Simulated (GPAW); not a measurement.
# Al (Fm-3m) in GPAW: settings compared

The runs below take Al through equation of state, band structure, with PBE, BLYP+D4, BEEF-vdW.

Program: GPAW 26.7.0. These are calculated values, not measurements. Logs are shortened: lines on timing, memory, paths and dates and some standing lists are left out, and cuts for length are marked. The log counts tension as positive stress, the text compression.

**Experimental background.**

“The interpretation of polycrystalline coherent inelastic neutron scattering from aluminium”, 2013, pmc:3831299 quotes, for a bulk crystal of Al: bulk modulus 76.9 GPa.

The results are compared with them further down.

## Step 1: The structure

It takes space group Fm-3m (No. 225, cubic). The conventional cell has a = 4.050 Å, b = 4.050 Å, c = 4.050 Å, α = 90.00°, β = 90.00°, γ = 90.00°. Al (site symmetry m-3m) is surrounded by 12 Al at 2.86 Å.

## Step 2: Equation of state, PBE

run.py

```python
from ase.eos import EquationOfState
from ase.io import Trajectory, read
from ase.units import GPa
from gpaw import GPAW

atoms = read('POSCAR')

traj = Trajectory('eos.traj', 'w')
volumes, energies = [], []
for x in [0.94, 0.96, 0.98, 1.0, 1.02, 1.04, 1.06]:
    a = atoms.copy()
    a.set_cell(atoms.cell * x**(1 / 3), scale_atoms=True)
    calc = GPAW(mode='lcao',
                h=0.18,
                basis='sz(dzp)',
                xc='PBE',
                kpts={'size': (11, 11, 11), 'gamma': True},
                occupations={'name': 'fermi-dirac', 'width': 0.05},
                convergence={'density': 1e-05, 'energy': 1e-05},
                maxiter=150,
                txt=f'eos-{x:.2f}.txt')
    a.calc = calc
    energies.append(a.get_potential_energy(force_consistent=True))
    volumes.append(a.get_volume())
    calc.write(f'eos-{x:.2f}.gpw')
    traj.write(a)
    print(f'{x:.2f} {volumes[-1]:10.4f} A^3 {energies[-1]:14.6f} eV', flush=True)

v0, e0, B = EquationOfState(volumes, energies, eos='birchmurnaghan').fit()
print(f'V0 = {v0:.4f} A^3, E0 = {e0:.6f} eV, B0 = {B / GPa:.2f} GPa')
```

POSCAR

```
Al
1.0
    0.0000000000      2.0248050000      2.0248050000
    2.0248050000      0.0000000000      2.0248050000
    2.0248050000      2.0248050000      0.0000000000
Al
1
Direct
    0.0000000000      0.0000000000      0.0000000000
```

Potentials or basis: GPAW PAW data sets (gpaw-data 1.2.1), lcao:sz(dzp).

Started as:

```sh
$ OMP_NUM_THREADS=1 python run.py
```

Output:

```text
__  _  _
 | _ |_)|_||  |
 |__||  | ||/\| - 26.7.0

Input parameters:
  mode=LCAO(),
  basis={'default': 'sz(dzp)'},
  convergence={'density': 1e-05, 'energy': 1e-05},
  h=0.18,
  kpts=MonkhorstPack(size=(11, 11, 11), gamma=True),
  maxiter=150,
  occupations=Occupations(name='fermi-dirac', width=0.05),
  xc=XC(name='PBE')

       Al

Atoms  # Å, Bohr magnetons
|   | symbol |        x |        y |        z |    initial magnetic moments |
|---|--------|----------|----------|----------|-----------------------------|
| 0 |     Al | 0.000000 | 0.000000 | 0.000000 | ( 0.0000,  0.0000,  0.0000) |

Unit cell  # Å
| periodic |        x |        y |        z |  lengths |    angles |
|----------|----------|----------|----------|----------|-----------|
|      yes | 0.000000 | 1.983471 | 1.983471 | 2.805051 | 60.000000 |
|      yes | 1.983471 | 0.000000 | 1.983471 | 2.805051 | 60.000000 |
|      yes | 1.983471 | 1.983471 | 0.000000 | 2.805051 | 60.000000 |

Number of symmetries: 48
Symmetry operations  # r_c * U_cc + t_c -> r_c
|    | kind |            matrix            |
|----|------|------------------------------|
|  0 |  σ   |  1, 0, 0,  1, 0,-1,  1,-1, 0 |
|  1 |  C2  |  1, 0, 0,  1,-1, 0,  1, 0,-1 |
|  2 |  E   |  1, 0, 0,  0, 1, 0,  0, 0, 1 |
|  3 |  σ   |  1, 0, 0,  0, 0, 1,  0, 1, 0 |
|  4 |  C4  |  1, 0,-1,  1, 0, 0,  1,-1, 0 |
|  5 |  S6  |  1, 0,-1,  1,-1, 0,  1, 0, 0 |
|  6 |  σ   |  1, 0,-1,  0, 1,-1,  0, 0,-1 |
|  7 |  C3  |  1, 0,-1,  0, 0,-1,  0, 1,-1 |
|  8 |  S6  |  1,-1, 0,  1, 0, 0,  1, 0,-1 |
|  9 |  C4  |  1,-1, 0,  1, 0,-1,  1, 0, 0 |
| 10 |  C3  |  1,-1, 0,  0,-1, 1,  0,-1, 0 |
| 11 |  σ   |  1,-1, 0,  0,-1, 0,  0,-1, 1 |
| 12 |  σ   |  0, 1, 0,  1, 0, 0,  0, 0, 1 |
| 13 |  C4  |  0, 1, 0,  0, 1,-1, -1, 1, 0 |
| 14 |  C3  |  0, 1, 0,  0, 0, 1,  1, 0, 0 |
| 15 |  S6  |  0, 1, 0, -1, 1, 0,  0, 1,-1 |
| 16 |  C2  |  0, 1,-1,  1, 0,-1,  0, 0,-1 |
[... 17 lines left out ...]
| 34 |  S4  |  0,-1, 0,  0,-1, 1,  1,-1, 0 |
| 35 |  C2  |  0,-1, 0, -1, 0, 0,  0, 0,-1 |
| 36 |  C2  | -1, 1, 0,  0, 1, 0,  0, 1,-1 |
| 37 |  S6  | -1, 1, 0,  0, 1,-1,  0, 1, 0 |
| 38 |  S4  | -1, 1, 0, -1, 0, 1, -1, 0, 0 |
| 39 |  C3  | -1, 1, 0, -1, 0, 0, -1, 0, 1 |
| 40 |  S6  | -1, 0, 1,  0, 0, 1,  0,-1, 1 |
| 41 |  C2  | -1, 0, 1,  0,-1, 1,  0, 0, 1 |
| 42 |  C3  | -1, 0, 1, -1, 1, 0, -1, 0, 0 |
| 43 |  S4  | -1, 0, 1, -1, 0, 0, -1, 1, 0 |
| 44 |  C2  | -1, 0, 0,  0, 0,-1,  0,-1, 0 |
| 45 |  i   | -1, 0, 0,  0,-1, 0,  0, 0,-1 |
| 46 |  σ   | -1, 0, 0, -1, 1, 0, -1, 0, 1 |
| 47 |  C2  | -1, 0, 0, -1, 0, 1, -1, 1, 0 |

BZ-sampling:
  Number of BZ points: 1331
  Number of IBZ points: 56

  Monkhorst-Pack size: [11, 11, 11]
  Monkhorst-Pack shift: [0, 0, 0]

K-points  # in reciprocal-cell coordinates
|     |                                coordinates |     weight |
|-----|--------------------------------------------|------------|
|   0 | (  0.00000000,   0.00000000,   0.00000000) | 0.00075131 |
|   1 | (  0.09090909,   0.09090909,   0.00000000) | 0.00450789 |
|   2 | (  0.09090909,   0.09090909,   0.09090909) | 0.00601052 |
|   3 | (  0.18181818,   0.09090909,   0.09090909) | 0.00901578 |
|   4 | (  0.18181818,   0.18181818,   0.00000000) | 0.00450789 |
|   5 | (  0.18181818,   0.18181818,   0.09090909) | 0.01803156 |
|   6 | (  0.18181818,   0.18181818,   0.18181818) | 0.00601052 |
|   7 | (  0.27272727,   0.18181818,   0.09090909) | 0.01803156 |
|   8 | (  0.27272727,   0.18181818,   0.18181818) | 0.01803156 |
|   9 | (  0.27272727,   0.27272727,   0.00000000) | 0.00450789 |
| ... |                                            |            |
|  55 | (  0.45454545,   0.45454545,   0.45454545) | 0.00601052 |

basis functions: 4
Spin-components: 1 (collinear spins)
Bands:           4
Projectors:      5
Spin-degeneracy: 2
Datatype:        <class 'complex'>

Parallelization:
  kpt:    1
  domain: 1
  band:   1

Density:
  Valence electrons: 3.0
  Components: 1
  Grid points: [12 12 12]
  Charge: 0.0  # |e|

Potential:
  Grid points: [12 12 12]

species:
  Al:
    name:    Aluminium
    Z:       13.0
    valence: 3
    core:    10
    charge:  0.0  # [|e|]
    compensation charges:
      type: gauss
      rc: 0.34  # [Å]
      lmax: 2
    cutoffs:
      filter: 1.91  # [Å]
      core: 2.36  # [Å]
    projectors
    | kind |    occ | energy [eV] | rcut [Å] |
    |------|--------|-------------|----------|
    |   3s |  2.000 |      -7.753 |    1.085 |
    |   3p |  1.000 |      -2.712 |    1.085 |
    |    s |        |      19.459 |    1.085 |
    |    p |        |      24.499 |    1.085 |
    |    d |        |       0.000 |    1.085 |

    LCAO basis set for Al:
      Name: sz(dzp)
      File: <dir>
      Number of radial functions: 2
      Number of spherical harmonics: 4
        l=0, rc=7.8750 Bohr: 3s-sz confined orbital
        l=1, rc=10.4219 Bohr: 3p-sz confined orbital
      Number of RI-basis functions 0

Reference energy: -6603.423265  # eV

eigensolver:
  <gpaw.new.lcao.eigensolver.LCAOEigensolver object>
density mixing:
  MSR1-Mixer
  Pratt-step length: 0.05
  Maximum mixing coefficient: 0.75
  Old densities: 10
  SVD Regularization: 0.005
  Good broyden scale: 1.0
  Trust region scale: 1.0
  Backstep threshold: 4.0
  History deletion threshold: 6.0
  Fourier metric: weight=20.0, sigma=0.015

occupation numbers:
  Fermi-Dirac:
    width: 0.0500  # eV

FastPoissonSolver using
    Stencil: 12*3+1=37 point O(h^6) finite-difference Laplacian
    FFT axes: [np.int64(0), np.int64(1), np.int64(2)]
    FST axes: []

xc functional:
  name: PBE with 2 nearest neighbor stencil
interpolation: tri-quintic # 5. degree polynomial

       Al

Atoms  # Å, Bohr magnetons
|   | symbol |        x |        y |        z |    initial magnetic moments |
|---|--------|----------|----------|----------|-----------------------------|
| 0 |     Al | 0.000000 | 0.000000 | 0.000000 | ( 0.0000,  0.0000,  0.0000) |

Unit cell  # Å
| periodic |        x |        y |        z |  lengths |    angles |
|----------|----------|----------|----------|----------|-----------|
|      yes | 0.000000 | 1.983471 | 1.983471 | 2.805051 | 60.000000 |
|      yes | 1.983471 | 0.000000 | 1.983471 | 2.805051 | 60.000000 |
|      yes | 1.983471 | 1.983471 | 0.000000 | 2.805051 | 60.000000 |

Number of symmetries: 48
Symmetry operations  # r_c * U_cc + t_c -> r_c
|    | kind |            matrix            |
|----|------|------------------------------|
|  0 |  σ   |  1, 0, 0,  1, 0,-1,  1,-1, 0 |
|  1 |  C2  |  1, 0, 0,  1,-1, 0,  1, 0,-1 |
|  2 |  E   |  1, 0, 0,  0, 1, 0,  0, 0, 1 |
|  3 |  σ   |  1, 0, 0,  0, 0, 1,  0, 1, 0 |
|  4 |  C4  |  1, 0,-1,  1, 0, 0,  1,-1, 0 |
|  5 |  S6  |  1, 0,-1,  1,-1, 0,  1, 0, 0 |
|  6 |  σ   |  1, 0,-1,  0, 1,-1,  0, 0,-1 |
|  7 |  C3  |  1, 0,-1,  0, 0,-1,  0, 1,-1 |
|  8 |  S6  |  1,-1, 0,  1, 0, 0,  1, 0,-1 |
|  9 |  C4  |  1,-1, 0,  1, 0,-1,  1, 0, 0 |
| 10 |  C3  |  1,-1, 0,  0,-1, 1,  0,-1, 0 |
| 11 |  σ   |  1,-1, 0,  0,-1, 0,  0,-1, 1 |
| 12 |  σ   |  0, 1, 0,  1, 0, 0,  0, 0, 1 |
| 13 |  C4  |  0, 1, 0,  0, 1,-1, -1, 1, 0 |
| 14 |  C3  |  0, 1, 0,  0, 0, 1,  1, 0, 0 |
| 15 |  S6  |  0, 1, 0, -1, 1, 0,  0, 1,-1 |
| 16 |  C2  |  0, 1,-1,  1, 0,-1,  0, 0,-1 |
[... 17 lines left out ...]
| 34 |  S4  |  0,-1, 0,  0,-1, 1,  1,-1, 0 |
| 35 |  C2  |  0,-1, 0, -1, 0, 0,  0, 0,-1 |
| 36 |  C2  | -1, 1, 0,  0, 1, 0,  0, 1,-1 |
| 37 |  S6  | -1, 1, 0,  0, 1,-1,  0, 1, 0 |
| 38 |  S4  | -1, 1, 0, -1, 0, 1, -1, 0, 0 |
| 39 |  C3  | -1, 1, 0, -1, 0, 0, -1, 0, 1 |
| 40 |  S6  | -1, 0, 1,  0, 0, 1,  0,-1, 1 |
| 41 |  C2  | -1, 0, 1,  0,-1, 1,  0, 0, 1 |
| 42 |  C3  | -1, 0, 1, -1, 1, 0, -1, 0, 0 |
| 43 |  S4  | -1, 0, 1, -1, 0, 0, -1, 1, 0 |
| 44 |  C2  | -1, 0, 0,  0, 0,-1,  0,-1, 0 |
| 45 |  i   | -1, 0, 0,  0,-1, 0,  0, 0,-1 |
| 46 |  σ   | -1, 0, 0, -1, 1, 0, -1, 0, 1 |
| 47 |  C2  | -1, 0, 0, -1, 0, 1, -1, 1, 0 |

BZ-sampling:
  Number of BZ points: 1331
  Number of IBZ points: 56

  Monkhorst-Pack size: [11, 11, 11]
  Monkhorst-Pack shift: [0, 0, 0]

K-points  # in reciprocal-cell coordinates
|     |                                coordinates |     weight |
|-----|--------------------------------------------|------------|
|   0 | (  0.00000000,   0.00000000,   0.00000000) | 0.00075131 |
|   1 | (  0.09090909,   0.09090909,   0.00000000) | 0.00450789 |
|   2 | (  0.09090909,   0.09090909,   0.09090909) | 0.00601052 |
|   3 | (  0.18181818,   0.09090909,   0.09090909) | 0.00901578 |
|   4 | (  0.18181818,   0.18181818,   0.00000000) | 0.00450789 |
|   5 | (  0.18181818,   0.18181818,   0.09090909) | 0.01803156 |
|   6 | (  0.18181818,   0.18181818,   0.18181818) | 0.00601052 |
|   7 | (  0.27272727,   0.18181818,   0.09090909) | 0.01803156 |
|   8 | (  0.27272727,   0.18181818,   0.18181818) | 0.01803156 |
|   9 | (  0.27272727,   0.27272727,   0.00000000) | 0.00450789 |
| ... |                                            |            |
|  55 | (  0.45454545,   0.45454545,   0.45454545) | 0.00601052 |

basis functions: 4
Spin-components: 1 (collinear spins)
Bands:           4
Projectors:      5
Spin-degeneracy: 2
Datatype:        <class 'complex'>

Parallelization:
  kpt:    1
  domain: 1
  band:   1

Density:
  Valence electrons: 3.0
  Components: 1
  Grid points: [12 12 12]
  Charge: 0.0  # |e|

Potential:
  Grid points: [12 12 12]

species:
  Al:
    name:    Aluminium
    Z:       13.0
    valence: 3
    core:    10
    charge:  0.0  # [|e|]
    compensation charges:
      type: gauss
      rc: 0.34  # [Å]
      lmax: 2
    cutoffs:
      filter: 1.91  # [Å]
      core: 2.36  # [Å]
    projectors
    | kind |    occ | energy [eV] | rcut [Å] |
    |------|--------|-------------|----------|
    |   3s |  2.000 |      -7.753 |    1.085 |
    |   3p |  1.000 |      -2.712 |    1.085 |
    |    s |        |      19.459 |    1.085 |
    |    p |        |      24.499 |    1.085 |
    |    d |        |       0.000 |    1.085 |

    LCAO basis set for Al:
      Name: sz(dzp)
      File: <dir>
      Number of radial functions: 2
      Number of spherical harmonics: 4
        l=0, rc=7.8750 Bohr: 3s-sz confined orbital
        l=1, rc=10.4219 Bohr: 3p-sz confined orbital
      Number of RI-basis functions 0

Reference energy: -6603.423265  # eV

eigensolver:
  <gpaw.new.lcao.eigensolver.LCAOEigensolver object>
density mixing:
  MSR1-Mixer
  Pratt-step length: 0.05
  Maximum mixing coefficient: 0.75
  Old densities: 10
  SVD Regularization: 0.005
  Good broyden scale: 1.0
  Trust region scale: 1.0
  Backstep threshold: 4.0
  History deletion threshold: 6.0
  Fourier metric: weight=20.0, sigma=0.015

occupation numbers:
  Fermi-Dirac:
    width: 0.0500  # eV

FastPoissonSolver using
    Stencil: 12*3+1=37 point O(h^6) finite-difference Laplacian
    FFT axes: [np.int64(0), np.int64(1), np.int64(2)]
    FST axes: []

xc functional:
  name: PBE with 2 nearest neighbor stencil
interpolation: tri-quintic # 5. degree polynomial

convergence criteria:
- Maximum integral of absolute [dens]ity change: 1e-05 electrons / valence electron
- Maximum [total energy] change in last 3 cyles: 1e-05 eV / valence electron
- Maximum integral of absolute [eigenst]ate change: 4e-08 eV^2 / valence electron
maximum number of iterations: 150

SCF iterations
|iter     | |      energy | eigst |  dens |
|---------|-|-------------|-------|-------|
|iter:   1| |   -2.992114 |      c|       |
|iter:   2| |   -2.991996 |      c| -1.23 |
|iter:   3| |   -2.991087 |      c| -1.25 |
|iter:   4| |   -2.990981 |      c| -1.77 |
|iter:   5| |   -2.990981 |      c| -4.46 |
|iter:   6| |   -2.990981c|      c| -4.94 |
|iter:   7| |   -2.990981c|      c| -6.75c|

Converged in 7 steps
Energy contributions relative to reference atoms: (reference = -6603.423265)

Energy contributions:
  Kinetic:          15.322429
  Coulomb:         -11.554161
  Zero:             -0.002332
  External:          0.000000
  Xc:               -6.755582
  Entropy:          -0.002671
  Spinorbit:         0.000000
  ----------------------------
  Free energy:      -2.992316
  Extrapolated:     -2.990981

dipole moment: (-6.849931, -6.849931, -6.849931)  # |e|*Ang

Fermi level: 8.829
Eigenvalues  # (at kpt = [0.000, 0.000, 0.000])
| band index |      eig [eV] | occ [0-2] |
|------------|---------------|-----------|
|          0 |        -3.771 |     2.000 |
|          1 |        23.153 |     0.000 |
|          2 |        23.153 |     0.000 |
|          3 |        23.153 |     0.000 |

No gap
No difference between direct/indirect transitions
# Writing to eos-0.94.gpw (mode='')
```

It took 88 s on 1 thread of Arm Neoverse V1, shared host; peak memory 0.15 GiB.

The run converged, but some of its settings lie outside the range that counts as converged, so its numbers aren't taken as properties of the crystal.

What came out:

- Equilibrium volume: 18.77 Å³/atom (rough: see the caveat)
- Bulk modulus: 66 GPa (rough)

Caveat: the real-space grid adds noise to forces; the minimum lies near or beyond the end of the volumes run; the basis of atomic orbitals isn't converged, which shifts pressures, moduli and gaps.

## Step 3: Equation of state, BLYP+D4

run.py

```python
from ase.calculators.mixing import SumCalculator
from ase.eos import EquationOfState
from ase.io import Trajectory
from ase.spacegroup import crystal
from ase.units import GPa
from dftd4.ase import DFTD4
from gpaw import GPAW, PW, setup_paths

setup_paths.insert(0, '.')

# Al 4a
atoms = crystal(['Al'],
                basis=[[0.0, 0.0, 0.0]],
                spacegroup=225, setting=1,  # Fm-3m
                cellpar=[4.04961, 4.04961, 4.04961, 90.0, 90.0, 90.0],
                primitive_cell=True)

traj = Trajectory('eos.traj', 'w')
volumes, energies = [], []
for x in [0.94, 0.96, 0.98, 1.0, 1.02, 1.04, 1.06]:
    a = atoms.copy()
    a.set_cell(atoms.cell * x**(1 / 3), scale_atoms=True)
    calc = GPAW(mode=PW(600),
                xc='BLYP',
                kpts={'size': (11, 11, 11), 'gamma': True},
                occupations={'name': 'fermi-dirac', 'width': 0.05},
                nbands=7,
                convergence={'density': 1e-05, 'energy': 1e-05},
                eigensolver='davidson',
                maxiter=150,
                txt=f'eos-{x:.2f}.txt')
    a.calc = SumCalculator([calc, DFTD4(method='blyp')])
    energies.append(a.get_potential_energy())
    volumes.append(a.get_volume())
    p = -a.get_stress()[:3].mean() / GPa
    calc.write(f'eos-{x:.2f}.gpw')
    traj.write(a)
    print(f'{x:.2f} {volumes[-1]:10.4f} A^3 {energies[-1]:14.6f} eV {p:9.3f} GPa', flush=True)

v0, e0, B = EquationOfState(volumes, energies, eos='birchmurnaghan').fit()
print(f'V0 = {v0:.4f} A^3, E0 = {e0:.6f} eV, B0 = {B / GPa:.2f} GPa')
```

Potentials or basis: PAW data sets generated in the run's folder for this functional, pw.

Started as:

```sh
$ gpaw-setup -f BLYP Al
$ OMP_NUM_THREADS=1 python run.py
```

Run time: 44 s. Hardware: 1 thread of Arm Neoverse V1, shared host; peak memory 0.16 GiB.

It converged, with:

- Equilibrium volume: 15.85 Å³/atom
- Bulk modulus: 78 GPa
- Pressure derivative of the bulk modulus: 5.1

Energy against volume, from the lowest point:
| volume (Å³/atom) | energy (meV/atom) |
| --- | --- |
| 15.607 | 0.77 |
| 15.939 | 0.00 |
| 16.271 | 2.48 |
| 16.603 | 7.83 |
| 16.935 | 15.74 |
| 17.267 | 25.86 |
| 17.599 | 37.92 |

## Step 4: Band structure, BEEF-vdW

run.py

```python
from ase.dft.bandgap import bandgap
from ase.io import write
from ase.spacegroup import crystal
from gpaw import GPAW, PW

# Al 4a
atoms = crystal(['Al'],
                basis=[[0.0, 0.0, 0.0]],
                spacegroup=225, setting=1,  # Fm-3m
                cellpar=[4.04961, 4.04961, 4.04961, 90.0, 90.0, 90.0],
                primitive_cell=True)

calc = GPAW(mode=PW(600),
            xc={'name': 'BEEF-vdW', 'backend': 'libvdwxc'},
            kpts={'size': (11, 11, 11), 'gamma': True},
            occupations={'name': 'fermi-dirac', 'width': 0.05},
            nbands=7,
            convergence={'density': 1e-05, 'energy': 1e-05},
            maxiter=150,
            txt='gpaw.txt')
atoms.calc = calc
energy = atoms.get_potential_energy()
forces = atoms.get_forces()
calc.write('gs.gpw')
write('result.traj', atoms)
print(f'Energy: {energy:.6f} eV')
print('Forces (eV/A):')
print(forces.round(4))
print('Fermi level:', round(calc.get_fermi_level(), 4), 'eV')
print(f'Gap: {bandgap(calc)[0]:.4f} eV, direct: {bandgap(calc, direct=True)[0]:.4f} eV')

path = atoms.cell.bandpath('GXWKGLUWLK,UX', npoints=60, eps=1e-4)
bs_calc = calc.fixed_density(kpts=path, symmetry='off', nbands=13,
                             convergence={'bands': 'CBM+6.0', 'eigenstates': 1e-6}, txt='bands.txt')
bs = bs_calc.band_structure()
bs.write('bs.json')
print(f'Gap on the path: {bandgap(bs_calc)[0]:.4f} eV')
```

Potentials or basis: GPAW PAW data sets (gpaw-data 1.2.1), pw.

Started as:

```sh
$ OMP_NUM_THREADS=1 python run.py
```

Wall time 12 s (1 thread of Arm Neoverse V1, shared host); peak memory 0.16 GiB.

The run converged. Its results:

```yaml
Free_energy: -27.9752 eV
Band_gap_along_the_path: none (metal or under the smearing width)
```

Levels at the corners of the path, in eV from the Fermi level:
| point | band 1 | band 2 | band 3 | band 4 | band 5 |
| --- | --- | --- | --- | --- | --- |
| Γ | -11.11 | 12.63 | 12.63 | 12.63 | 14.11 |
| X | -2.95 | -1.58 | 5.23 | 5.57 | 5.57 |
| W | -0.87 | -0.87 | 0.15 | 1.15 | 15.84 |
| K | -1.91 | -1.38 | -0.37 | 6.54 | 8.20 |
| Γ | -11.11 | 12.63 | 12.63 | 12.63 | 14.11 |
| L | -4.61 | -4.36 | 11.40 | 11.40 | 11.46 |
| U | -1.91 | -1.38 | -0.37 | 6.54 | 8.20 |
| W | -0.87 | -0.87 | 0.15 | 1.15 | 15.84 |
| L | -4.61 | -4.36 | 11.40 | 11.40 | 11.46 |
| K | -1.91 | -1.38 | -0.37 | 6.54 | 8.20 |
| U | -1.91 | -1.38 | -0.37 | 6.54 | 8.20 |
| X | -2.95 | -1.58 | 5.23 | 5.57 | 5.57 |

Caveat: the PAW data sets were made with another functional, which shifts forces and pressure a little.

[end of part 1 of 2]
